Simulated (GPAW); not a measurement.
# Sc (Fm-3m) in GPAW: equation of state

How stiff is Sc in PBE, and what volume does it want? The cell is scaled to several volumes.

Program: GPAW 26.7.0. These are calculated values, not measurements. Logs are shortened: lines on timing, memory, paths and dates and some standing lists are left out, and cuts for length are marked. The log counts tension as positive stress, the text compression.

## (1) The crystal as given

The structure is cubic, space group Fm-3m (No. 225). The conventional cell has a = 4.520 Å, b = 4.520 Å, c = 4.520 Å, α = 90.00°, β = 90.00°, γ = 90.00°. Around Sc (site symmetry m-3m) lie 12 Sc at 3.20 Å.

This isn't the form of Sc at room conditions, which is hcp.

## (2) Equation of state, PBE

run.py reads:

```python
from ase.eos import EquationOfState
from ase.io import Trajectory, read
from ase.units import GPa
from gpaw import GPAW, PW

atoms = read('POSCAR')

traj = Trajectory('eos.traj', 'w')
volumes, energies = [], []
for x in [0.94, 0.96, 0.98, 1.0, 1.02, 1.04, 1.06]:
    a = atoms.copy()
    a.set_cell(atoms.cell * x**(1 / 3), scale_atoms=True)
    calc = GPAW(mode=PW(600),
                xc='PBE',
                kpts={'size': (10, 10, 10), 'gamma': True},
                occupations={'name': 'fermi-dirac', 'width': 0.05},
                nbands=14,
                convergence={'density': 1e-05, 'energy': 1e-05},
                maxiter=150,
                txt=f'eos-{x:.2f}.txt')
    a.calc = calc
    energies.append(a.get_potential_energy(force_consistent=True))
    volumes.append(a.get_volume())
    p = -a.get_stress()[:3].mean() / GPa
    calc.write(f'eos-{x:.2f}.gpw')
    traj.write(a)
    print(f'{x:.2f} {volumes[-1]:10.4f} A^3 {energies[-1]:14.6f} eV {p:9.3f} GPa', flush=True)

v0, e0, B = EquationOfState(volumes, energies, eos='birchmurnaghan').fit()
print(f'V0 = {v0:.4f} A^3, E0 = {e0:.6f} eV, B0 = {B / GPa:.2f} GPa')
```

POSCAR reads:

```
Sc
1.0
    0.0000000000      2.2600000000      2.2600000000
    2.2600000000      0.0000000000      2.2600000000
    2.2600000000      2.2600000000      0.0000000000
Sc
1
Direct
    0.0000000000      0.0000000000      0.0000000000
```

Potentials or basis: GPAW PAW data sets (gpaw-data 1.2.1), pw.

On the command line:

```
OMP_NUM_THREADS=1 python run.py
```

The program printed:

```text
__  _  _
 | _ |_)|_||  |
 |__||  | ||/\| - 26.7.0

Input parameters:
  mode=PW(ecut=600.0),
  convergence={'density': 1e-05, 'energy': 1e-05},
  kpts=MonkhorstPack(size=(10, 10, 10), gamma=True),
  maxiter=150,
  nbands=14,
  occupations=Occupations(name='fermi-dirac', width=0.05),
  xc=XC(name='PBE')

Diagonalizing LCAO Hamiltonian
Converting LCAO to pw mode

       Sc

Atoms  # Å, Bohr magnetons
|   | symbol |        x |        y |        z |    initial magnetic moments |
|---|--------|----------|----------|----------|-----------------------------|
| 0 |     Sc | 0.000000 | 0.000000 | 0.000000 | ( 0.0000,  0.0000,  0.0000) |

Unit cell  # Å
| periodic |        x |        y |        z |  lengths |    angles |
|----------|----------|----------|----------|----------|-----------|
|      yes | 0.000000 | 2.213865 | 2.213865 | 3.130877 | 60.000000 |
|      yes | 2.213865 | 0.000000 | 2.213865 | 3.130877 | 60.000000 |
|      yes | 2.213865 | 2.213865 | 0.000000 | 3.130877 | 60.000000 |

Number of symmetries: 48
Symmetry operations  # r_c * U_cc + t_c -> r_c
|    | kind |            matrix            |
|----|------|------------------------------|
|  0 |  σ   |  1, 0, 0,  1, 0,-1,  1,-1, 0 |
|  1 |  C2  |  1, 0, 0,  1,-1, 0,  1, 0,-1 |
|  2 |  E   |  1, 0, 0,  0, 1, 0,  0, 0, 1 |
|  3 |  σ   |  1, 0, 0,  0, 0, 1,  0, 1, 0 |
|  4 |  C4  |  1, 0,-1,  1, 0, 0,  1,-1, 0 |
|  5 |  S6  |  1, 0,-1,  1,-1, 0,  1, 0, 0 |
|  6 |  σ   |  1, 0,-1,  0, 1,-1,  0, 0,-1 |
|  7 |  C3  |  1, 0,-1,  0, 0,-1,  0, 1,-1 |
|  8 |  S6  |  1,-1, 0,  1, 0, 0,  1, 0,-1 |
|  9 |  C4  |  1,-1, 0,  1, 0,-1,  1, 0, 0 |
| 10 |  C3  |  1,-1, 0,  0,-1, 1,  0,-1, 0 |
| 11 |  σ   |  1,-1, 0,  0,-1, 0,  0,-1, 1 |
| 12 |  σ   |  0, 1, 0,  1, 0, 0,  0, 0, 1 |
| 13 |  C4  |  0, 1, 0,  0, 1,-1, -1, 1, 0 |
| 14 |  C3  |  0, 1, 0,  0, 0, 1,  1, 0, 0 |
| 15 |  S6  |  0, 1, 0, -1, 1, 0,  0, 1,-1 |
| 16 |  C2  |  0, 1,-1,  1, 0,-1,  0, 0,-1 |
| 17 |  σ   |  0, 1,-1,  0, 1, 0, -1, 1, 0 |
| 18 |  S4  |  0, 1,-1,  0, 0,-1,  1, 0,-1 |
| 19 |  C4  |  0, 1,-1, -1, 1, 0,  0, 1, 0 |
| 20 |  C3  |  0, 0, 1,  1, 0, 0,  0, 1, 0 |
| 21 |  σ   |  0, 0, 1,  0, 1, 0,  1, 0, 0 |
| 22 |  S6  |  0, 0, 1,  0,-1, 1, -1, 0, 1 |
| 23 |  C4  |  0, 0, 1, -1, 0, 1,  0,-1, 1 |
| 24 |  S4  |  0, 0,-1,  1, 0,-1,  0, 1,-1 |
| 25 |  C3  |  0, 0,-1,  0, 1,-1,  1, 0,-1 |
| 26 |  C2  |  0, 0,-1,  0,-1, 0, -1, 0, 0 |
| 27 |  S6  |  0, 0,-1, -1, 0, 0,  0,-1, 0 |
| 28 |  S4  |  0,-1, 1,  1,-1, 0,  0,-1, 0 |
| 29 |  C4  |  0,-1, 1,  0, 0, 1, -1, 0, 1 |
| 30 |  C2  |  0,-1, 1,  0,-1, 0,  1,-1, 0 |
| 31 |  σ   |  0,-1, 1, -1, 0, 1,  0, 0, 1 |
| 32 |  C3  |  0,-1, 0,  1,-1, 0,  0,-1, 1 |
| 33 |  S6  |  0,-1, 0,  0, 0,-1, -1, 0, 0 |
| 34 |  S4  |  0,-1, 0,  0,-1, 1,  1,-1, 0 |
| 35 |  C2  |  0,-1, 0, -1, 0, 0,  0, 0,-1 |
| 36 |  C2  | -1, 1, 0,  0, 1, 0,  0, 1,-1 |
| 37 |  S6  | -1, 1, 0,  0, 1,-1,  0, 1, 0 |
| 38 |  S4  | -1, 1, 0, -1, 0, 1, -1, 0, 0 |
| 39 |  C3  | -1, 1, 0, -1, 0, 0, -1, 0, 1 |
| 40 |  S6  | -1, 0, 1,  0, 0, 1,  0,-1, 1 |
| 41 |  C2  | -1, 0, 1,  0,-1, 1,  0, 0, 1 |
| 42 |  C3  | -1, 0, 1, -1, 1, 0, -1, 0, 0 |
| 43 |  S4  | -1, 0, 1, -1, 0, 0, -1, 1, 0 |
| 44 |  C2  | -1, 0, 0,  0, 0,-1,  0,-1, 0 |
| 45 |  i   | -1, 0, 0,  0,-1, 0,  0, 0,-1 |
| 46 |  σ   | -1, 0, 0, -1, 1, 0, -1, 0, 1 |
| 47 |  C2  | -1, 0, 0, -1, 0, 1, -1, 1, 0 |

BZ-sampling:
  Number of BZ points: 1000
  Number of IBZ points: 47

  Monkhorst-Pack size: [10, 10, 10]
  Monkhorst-Pack shift: [0.05, 0.05, 0.05]

K-points  # in reciprocal-cell coordinates
|     |                                coordinates |     weight |
|-----|--------------------------------------------|------------|
|   0 | (  0.00000000,   0.00000000,   0.00000000) | 0.00100000 |
|   1 | (  0.10000000,   0.10000000,   0.00000000) | 0.00600000 |
|   2 | (  0.10000000,   0.10000000,   0.10000000) | 0.00800000 |
|   3 | (  0.20000000,   0.10000000,   0.10000000) | 0.01200000 |
|   4 | (  0.20000000,   0.20000000,   0.00000000) | 0.00600000 |
|   5 | (  0.20000000,   0.20000000,   0.10000000) | 0.02400000 |
|   6 | (  0.20000000,   0.20000000,   0.20000000) | 0.00800000 |
|   7 | (  0.30000000,   0.20000000,   0.10000000) | 0.02400000 |
|   8 | (  0.30000000,   0.20000000,   0.20000000) | 0.02400000 |
|   9 | (  0.30000000,   0.30000000,   0.00000000) | 0.00600000 |
| ... |                                            |            |
|  46 | (  0.50000000,   0.50000000,   0.50000000) | 0.00400000 |

Plane wave coefficients: 740
Cutoff: 600.0 eV

Spin-components: 1 (collinear spins)
Bands:           14
Projectors:      6
Spin-degeneracy: 2
Datatype:        complex128

Density:
  Valence electrons: 11.0
  Components: 1
  Grid points: [18 18 18]
  Charge: 0.0  # |e|

Potential:
  Grid points: [18 18 18]

species:
  Sc:
    name:    Scandium
    Z:       21.0
    valence: 11
    core:    10
    charge:  0.0  # [|e|]
    compensation charges:
      type: gauss
      rc: 0.39  # [Å]
      lmax: 2
    cutoffs:
      filter: 2.14  # [Å]
      core: 1.08  # [Å]
    projectors
    | kind |    occ | energy [eV] | rcut [Å] |
    |------|--------|-------------|----------|
    |   3s |  2.000 |     -55.031 |    1.228 |
    |   4s |  2.000 |      -4.183 |    1.228 |
    |   3p |  6.000 |     -33.625 |    1.281 |
    |   4p |  0.000 |      -1.467 |    1.281 |
    |   3d |  1.000 |      -3.233 |    1.196 |
    |    d |        |      23.979 |    1.196 |

    Using partial waves for Sc as LCAO basis

Reference energy: -20788.883120  # eV

eigensolver:
  PPCG
  Converge bands: occupied
  niter=2

density mixing:
  MSR1-Mixer
  Pratt-step length: 0.05
  Maximum mixing coefficient: 0.75
  Old densities: 10
  SVD Regularization: 0.005
  Good broyden scale: 1.0
  Trust region scale: 1.0
  Backstep threshold: 4.0
  History deletion threshold: 6.0
  Fourier metric: weight=20.0, sigma=0.015

occupation numbers:
  Fermi-Dirac:
    width: 0.0500  # eV

poisson solver:
  ecut: 4800.0  # eV

xc functional:
[... 9 lines left out ...]
|iter     | |      energy | eigst |  dens |
|---------|-|-------------|-------|-------|
|iter:   1| |   -4.620528 | +0.19 |       |
|iter:   2| |   -4.605713 | -1.87 | -1.45 |
|iter:   3| |   -4.547765 | -1.68 | -1.49 |
|iter:   4| |   -4.550655 | -3.03 | -2.08 |
|iter:   5| |   -4.551683 | -4.05 | -2.37 |
|iter:   6| |   -4.551683 | -5.94 | -3.73 |
|iter:   7| |   -4.551683c| -6.59 | -4.18 |
|iter:   8| |   -4.551683c| -8.25c| -5.45c|

Converged in 8 steps
Energy contributions relative to reference atoms: (reference = -20788.883120)

Energy contributions:
  Kinetic:           2.624728
  Coulomb:          -1.207297
  Zero:              0.151998
  External:          0.000000
  Xc:               -6.113452
  Entropy:          -0.015320
  Spinorbit:         0.000000
  ----------------------------
  Free energy:      -4.559343
  Extrapolated:     -4.551683

dipole moment: (-11.827281, -11.827281, -11.827281)  # |e|*Ang

Fermi level: 6.747
Eigenvalues  # (at kpt = [0.000, 0.000, 0.000])
| band index |      eig [eV] | occ [0-2] |
|------------|---------------|-----------|
|          0 |       -42.362 |     2.000 |
|          1 |       -20.686 |     2.000 |
|          2 |       -20.686 |     2.000 |
|          3 |       -20.686 |     2.000 |
|          4 |         1.346 |     2.000 |
|          5 |         8.518 |     0.000 |
|          6 |         8.518 |     0.000 |
|          7 |         8.518 |     0.000 |
|          8 |        10.143 |     0.000 |
|          9 |        10.143 |     0.000 |
|         10 |        19.814 |     0.000 |
|         11 |        23.728 |     0.000 |
|         12 |        23.728 |     0.000 |
|         13 |        23.728 |     0.000 |

No gap
No difference between direct/indirect transitions

Stress tensor  # eV/Ang^3
|         x |         y |         z |
|-----------|-----------|-----------|
| -0.049933 |  0.000000 | -0.000000 |
|  0.000000 | -0.049933 | -0.000000 |
| -0.000000 | -0.000000 | -0.049933 |

# Writing to eos-0.94.gpw (mode='')
```

Wall time 33 s (1 thread of Intel Xeon 6975P-C (Granite Rapids), shared host); peak memory 0.21 GiB.

Results:

- Equilibrium volume: 24.64 Å³/atom (rough: see the caveat)
- Bulk modulus: 52 GPa (rough)

Energy against volume, from the lowest point:
```csv
volume (Å³/atom),energy (meV/atom)
21.701,67.28
22.163,46.42
22.625,29.82
23.086,17.15
23.548,8.17
24.010,2.53
24.472,0.00
```

Caveat: the minimum lies near or beyond the end of the volumes run.
